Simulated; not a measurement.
## Pressure against volume in Ca₃SnO

It was relaxed at this level from a cell as deposited in COD.

Method: DFT PBE, scalar-relativistic, plane waves, PAW. Plane waves to 420 eV, an 8×8×8 mesh through Γ for the 5-atom cell and 0.10 eV Gaussian smearing; no spin polarisation.

```cif
data_structure
_symmetry_space_group_name_H-M 'Pm-3m'
_symmetry_Int_Tables_number 221
_cell_length_a 4.8437
_cell_length_b 4.8437
_cell_length_c 4.8437
_cell_angle_alpha 90.000
_cell_angle_beta 90.000
_cell_angle_gamma 90.000
_cell_volume 113.64
loop_
_atom_site_label
_atom_site_type_symbol
_atom_site_symmetry_multiplicity
_atom_site_Wyckoff_symbol
_atom_site_fract_x
_atom_site_fract_y
_atom_site_fract_z
_atom_site_occupancy
Ca1 Ca 3 c 0.00000 0.50000 0.50000 1
Sn1 Sn 1 a 0.00000 0.00000 0.00000 1
O1 O 1 b 0.50000 0.50000 0.50000 1
```

The cell was set to several volumes, with shape and atoms relaxed at each where symmetry leaves them free. Pressure is positive in compression, and energies count from the lowest row.

```csv
row,V (Å³/atom),P (GPa),ΔE (meV/atom),gap on mesh (eV)
1,20.001,9.18,69.9,0.00
2,20.683,6.31,37.1,0.00
3,21.365,?,?,?
4,22.047,1.78,3.7,0.00
5,22.729,0.01,0.0,0.00
6,23.410,-1.51,3.3,0.00
7,24.092,-2.81,12.6,0.00
8,25.001,-4.26,32.8,0.03
```

Question: Find B = −V·ΔP/ΔV from rows 4 and 6 and from rows 1 and 2, and from the two its slope B′ and its value B0 at zero pressure.

Answer: Rows 4 and 6 give −(22.047 + 23.410)/2 × (-1.51 − (1.78))/(23.410 − 22.047) = 54.9 GPa at a mean pressure of 0.14 GPa. Rows 1 and 2 give −(20.001 + 20.683)/2 × (6.31 − (9.18))/(20.683 − 20.001) = 85.6 GPa at a mean pressure of 7.74 GPa. So B′ = (85.6 − 54.9)/(7.74 − (0.14)) = 4.04 and B0 = 54.9 − 4.04 × (0.14) = 54.3 GPa. A third-order Birch–Murnaghan fit to all the energies gives B0 = 54.7 GPa and B′ = 4.2.

Question: Estimate the pressure and energy of row 3.

Answer: From row 5, V0 = 22.729 × (1 + (0.01)/54.3) = 22.733 Å³/atom. Murnaghan's form P = (B0/B′)·[(V0/V)^B′ − 1] gives (54.3/4.04) × [(22.733/21.365)^4.04 − 1] = 3.83 GPa; the computed pressure is 3.87 GPa, so the estimate is off by -0.04 GPa. The work of compression from row 4, with the mean of the two pressures, gives ΔE = 3.7 + (3.83 + 1.78)/2 × (22.047 − 21.365)/160.2 × 1000 = 15.6 meV/atom (1 eV/Å³ = 160.2 GPa); the computed value is 15.6 meV/atom. It has no gap on its mesh.

The zero gap may come from the functional, which often closes small gaps, or the cell may be a true semimetal. All volumes keep the k mesh of the relaxed cell. A structure relaxed within its symmetry needn't be a true minimum.

Wall times with 5 atoms in the input, where recorded: PBE single point (7 runs), 2.7 to 3.7 s each; PBE cell relaxation, 14 s. They ran on one thread of Intel Xeon 6975P-C (Granite Rapids). Launch command: `dft run input.yaml --threads 1 --pin off --max-ram 2560MiB --backend cpu --events-out ev --progress --plain --runs-dir out`. This isn't a like-for-like benchmark. The hosts were shared with other jobs. The program was a development build.
